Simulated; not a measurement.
# HfSeS (P3m1): topological invariants

Aim: the topological invariants of the filled bands of HfSeS (P3m1), with spin–orbit coupling, and how they respond to volume.

Computed with an electronic-structure code (DFT PBE with spin–orbit coupling, plane waves, PAW, unless a step's input says otherwise).

2 further runs of the same task are left out: 2 that didn't finish. Runs told in other sessions of the task aren't counted.

### Step 1. Starting point

The structure is trigonal, space group P3m1 (No. 156). The conventional cell has a = 3.695 Å, b = 3.695 Å, c = 6.306 Å, α = 90.00°, β = 90.00°, γ = 120.00°. Hf (site symmetry 3m) has 3 S at 2.55 Å and 3 Se at 2.69 Å in its first shell of neighbours. S (site symmetry 3m) is surrounded by 3 Hf at 2.55 Å. Around Se (site symmetry 3m) lie 3 Hf at 2.69 Å.

As a file:

```cif
data_structure
_symmetry_space_group_name_H-M 'P3m1'
_symmetry_Int_Tables_number 156
_cell_length_a 3.6954
_cell_length_b 3.6954
_cell_length_c 6.3058
_cell_angle_alpha 90.000
_cell_angle_beta 90.000
_cell_angle_gamma 120.000
_cell_volume 74.57
loop_
_atom_site_label
_atom_site_type_symbol
_atom_site_symmetry_multiplicity
_atom_site_Wyckoff_symbol
_atom_site_fract_x
_atom_site_fract_y
_atom_site_fract_z
_atom_site_occupancy
Hf1 Hf 1 a 0.00000 0.00000 0.98757 1
S1 S 1 c 0.66667 0.33333 0.76633 1
Se1 Se 1 b 0.33333 0.66667 0.24611 1
```

Origin of the cell: volume kept, shape and atoms relaxed. At PBE, without spin–orbit coupling, an earlier run found 0.77 GPa for this cell of 24.858 Å³/atom (10×10×6 mesh), gap on the mesh 0.68 eV.

### Step 2. Spin-orbit coupling: topological invariants

File input.yaml:

```yaml
crystal:
  lattice:
    - [3.6953906765, 1.0e-10, 0.0]
    - [-1.8476953383, 3.2003022027, 0.0]
    - [0.0, 0.0, 6.3057996164]
  atoms:
    - { symbol: Hf, position: [0.0, 0.0, 0.9875676232] }
    - { symbol: S, position: [0.6666666667, 0.3333333333, 0.76632544] }
    - { symbol: Se, position: [0.3333333333, 0.6666666667, 0.2461069368] }
basis:
  ecutwfc: 420
  ecutrho_ratio: 4
kpoints:
  mp_grid: { grid: [6, 6, 4] }
hamiltonian:
  xc: pbe
scf:
  occupations: { method: gaussian, width: 0.05 }
output:
  forces: true
  stress: true
  eigenvalues: true
  populations: true
  topological_invariants: true
magnetization:
  noncollinear: true
  spin_orbit: true
```

Command:

```console
$ dft run input.yaml --threads 4 --pin off --max-ram 9216MiB --backend cpu --events-out ev --progress --plain --runs-dir out
```

Standard output, shortened:

```text
Warning: RAYON_NUM_THREADS=4 ignored (pool sized by the plan → 4); use --threads N
band count auto-derived: 72 (N_el = 48.0; filled up to band 48; 58 without output.topological_invariants, output.pair_interaction, output.eigenstates.de_dk, output.active_space.bands or, under a hybrid functional, output.transmission)
[...]
Pseudopotentials: kind: paw_fr
Pseudopotential: Hf, paw_fr, valence charge 26, recommended cutoff 420 eV (normal), Hf.paw#standard-fr
Pseudopotential: S, paw_fr, valence charge 6, recommended cutoff 420 eV (normal), S.paw#standard-fr
Pseudopotential: Se, paw_fr, valence charge 16, recommended cutoff 420 eV (normal), Se.paw#standard-fr
Functional definition: PBE
[...]
non-collinear run that drives no moment, with spin-orbit: no starting moment large enough to seed its density (crystal.atoms[].spin), no starting occupations that ask for one, no magnetisation constraint and no magnetic field, so the semilocal B_xc is pinned to zero
Crystal: 3 atoms, lattice volume = 74.575 Å³
Basis set: ecut = 420 eV, 1461 PW (Γ), exchange–correlation on 50×50×90 points (8 copies of the dense FFT grid, shifted against one another)
Bands: 72, of which v1, the nominal top of the filled ones, is band 48 counted from 1 (47 counted from 0)
Symmetry: 6 space group operations + 6 with time reversal
Magnetic group: BNS 156.50 (UNI 1280), of the structure as read, at distance tolerance 4.2e-5 Å
k-points: 24 of 144 (time reversal used)
[...]
NSCF: frozen V_eff on 21 k-points
SCF converged after 13 iterations
Magnetization: |M| = 0.0000 μB,  M = (+0.0000, +0.0000, +0.0000) μB
Absolute magnetization: 0.0000 μB (∫|m|)
  site 0: m = (+0.0000, +0.0000, +0.0000) μB, |m| = 0.0000 μB  (R = 1.05 Å)
  site 1: m = (+0.0000, +0.0000, +0.0000) μB, |m| = 0.0000 μB  (R = 1.05 Å)
  site 2: m = (+0.0000, +0.0000, +0.0000) μB, |m| = 0.0000 μB  (R = 1.11 Å)
Free energy (F): -22115.647081 eV
[...]
E sigma→0 (E₀):  -22115.647081 eV
Fermi energy:    9.692624 eV
[...]
--- Forces (eV/Å), atoms counted from 1 ---
  atom   1  Hf    -0.00000000    -0.00000000     0.02641675
  atom   2  S     -0.00000000    -0.00000000     0.00735720
  atom   3  Se     0.00000000     0.00000000    -0.03365507
[...]
--- Stress (GPa, compression-positive) ---
        0.832002       0.000000      -0.000000
        0.000000       0.832002       0.000000
       -0.000000       0.000000       0.643097
  P = ⅓ Tr σ = 0.7690 GPa (7.690 kbar)
--- Band table (eV; the first three rows and the last of 24) ---
[...]
--- Löwdin populations: 3 sites ---
  site symbol       q [e]
     0     Hf     25.2482
     1      S      6.3303
     2     Se     16.2767
  spilling = 0.003017 (of n_electrons = 48.000000)
--- Topological invariants of the lowest 48 bands, as many as the electrons (of this functional, at the state reached) ---
  Z2 = 0;(000)
  bands 48 and 49 are separated throughout the zone, as estimated from the states at the SCF's k-points
  smallest direct gap kept (no minimum is searched for): 1.4051 eV, known to 8.9e-4 eV, at k = (0.0000, 0.0000, 0.0000) in reciprocal vectors
  plane       ν
  k1 = 0      0
  k1 = 1/2    0
  k2 = 0      0
  k2 = 1/2    0
  k3 = 0      0
  k3 = 1/2    0
```

Run time: 89 s. Hardware: 4 threads of Arm Neoverse V2, shared host; peak memory 0.95 GiB.

Read off: volume 24.858 Å³/atom, pressure 0.77 GPa, mesh gap 0.54 eV.

Invariants of the lowest 48 bands, plane by plane:

```
axis   plane  result  index
  b1  centre      z2      0
  b1    face      z2      0
  b2  centre      z2      0
  b2    face      z2      0
  b3  centre      z2      0
  b3    face      z2      0
```

### Step 3. Volume × 1.05, atoms carried along

Edit input.yaml of step 2 so:

```diff
@@ -2,5 +2,5 @@
   lattice:
-    - [3.6953906765, 1.0e-10, 0.0]
-    - [-1.8476953383, 3.2003022027, 0.0]
-    - [0.0, 0.0, 6.3057996164]
+    - [3.7559816206, 1.0e-10, 0.0]
+    - [-1.8779908104, 3.2527754995, 0.0]
+    - [0.0, 0.0, 6.4091917569]
   atoms:
```

Command:

```console
$ dft run input.yaml --threads 4 --pin off --max-ram 9216MiB --backend cpu --events-out ev --progress --plain --runs-dir out
```

Standard output, shortened:

```text
Warning: RAYON_NUM_THREADS=4 ignored (pool sized by the plan → 4); use --threads N
band count auto-derived: 72 (N_el = 48.0; filled up to band 48; 58 without output.topological_invariants, output.pair_interaction, output.eigenstates.de_dk, output.active_space.bands or, under a hybrid functional, output.transmission)
[...]
[... 5 set-up lines as earlier in the session ...]
[...]
  atom   2  S      0.00000000    -0.00000000     0.52115290
  atom   3  Se     0.00000000     0.00000000    -0.56261986
[...]
--- Stress (GPa, compression-positive) ---
       -3.135260      -0.000000       0.000000
       -0.000000      -3.135260       0.000000
        0.000000       0.000000      -2.835031
  P = ⅓ Tr σ = -3.0352 GPa (-30.352 kbar)
--- Band table (eV; the first three rows and the last of 24) ---
[...]
--- Löwdin populations: 3 sites ---
  site symbol       q [e]
     0     Hf     25.1917
     1      S      6.3601
     2     Se     16.3005
  spilling = 0.003077 (of n_electrons = 48.000000)
--- Topological invariants of the lowest 48 bands, as many as the electrons (of this functional, at the state reached) ---
  Z2 = 0;(000)
  bands 48 and 49 are separated throughout the zone, as estimated from the states at the SCF's k-points
  smallest direct gap kept (no minimum is searched for): 1.4317 eV, known to 6.6e-4 eV, at k = (0.0000, 0.0000, 0.0000) in reciprocal vectors
  plane       ν
  k1 = 0      0
  k1 = 1/2    0
  k2 = 0      0
  k2 = 1/2    0
  k3 = 0      0
  k3 = 1/2    0
```

It took 88 s on 4 threads of Arm Neoverse V2, shared host; peak memory 0.95 GiB.

This gives: volume 26.101 Å³/atom, pressure -3.04 GPa, gap on the mesh 0.63 eV.

Invariants of the lowest 48 bands, plane by plane:

```
axis   plane  result  index
  b1  centre      z2      0
  b1    face      z2      0
  b2  centre      z2      0
  b2    face      z2      0
  b3  centre      z2      0
  b3    face      z2      0
```

### Step 4. Volume × 0.96, atoms carried along

Edit input.yaml of step 3 so:

```diff
@@ -2,5 +2,5 @@
   lattice:
-    - [3.7559816206, 1.0e-10, 0.0]
-    - [-1.8779908104, 3.2527754995, 0.0]
-    - [0.0, 0.0, 6.4091917569]
+    - [3.6454468423, 1.0e-10, 0.0]
+    - [-1.8227234212, 3.1570495735, 0.0]
+    - [0.0, 0.0, 6.2205756609]
   atoms:
```

Command:

```console
$ dft run input.yaml --threads 4 --pin off --max-ram 9216MiB --backend cpu --events-out ev --progress --plain --runs-dir out
```

Standard output, shortened:

```text
Warning: RAYON_NUM_THREADS=4 ignored (pool sized by the plan → 4); use --threads N
band count auto-derived: 72 (N_el = 48.0; filled up to band 48; 58 without output.topological_invariants, output.pair_interaction, output.eigenstates.de_dk, output.active_space.bands or, under a hybrid functional, output.transmission)
[...]
[... 5 set-up lines as earlier in the session ...]
[...]
  atom   2  S     -0.00000000     0.00000000    -0.47574298
  atom   3  Se    -0.00000000    -0.00000000     0.46482062
[...]
--- Stress (GPa, compression-positive) ---
        4.805731       0.000000       0.000000
        0.000000       4.805731       0.000000
       -0.000000       0.000000       4.118449
  P = ⅓ Tr σ = 4.5766 GPa (45.766 kbar)
--- Band table (eV; the first three rows and the last of 24) ---
[...]
--- Löwdin populations: 3 sites ---
  site symbol       q [e]
     0     Hf     25.2991
     1      S      6.3032
     2     Se     16.2549
  spilling = 0.002975 (of n_electrons = 48.000000)
--- Topological invariants of the lowest 48 bands, as many as the electrons (of this functional, at the state reached) ---
  Z2 = 0;(000)
  bands 48 and 49 are separated throughout the zone, as estimated from the states at the SCF's k-points
  smallest direct gap kept (no minimum is searched for): 1.3713 eV, known to 4.5e-4 eV, at k = (0.0000, 0.0000, 0.0000) in reciprocal vectors
  plane       ν
  k1 = 0      0
  k1 = 1/2    0
  k2 = 0      0
  k2 = 1/2    0
  k3 = 0      0
  k3 = 1/2    0
```

Run time: 2.4 min. Hardware: 4 threads of Arm Neoverse V2, shared host; peak memory 0.95 GiB.

In short: volume 23.864 Å³/atom, pressure 4.58 GPa, gap on the mesh 0.45 eV.

Invariants of the lowest 48 bands, plane by plane:

```
axis   plane  result  index
  b1  centre      z2      0
  b1    face      z2      0
  b2  centre      z2      0
  b2    face      z2      0
  b3  centre      z2      0
  b3    face      z2      0
```

### Step 5. Outcome

| quantity | value |
| --- | --- |
| invariants, volume × 1 | (0;000) |
| invariants, volume × 0.96 | (0;000) |
| invariants, volume × 1.05 | (0;000) |

In words: The Z2 indices are (0;000): topologically trivial. The same holds at the other volumes. The band order is that of a semilocal functional. No dispersion term is included, so distances between weakly bound layers or units are the least certain numbers.
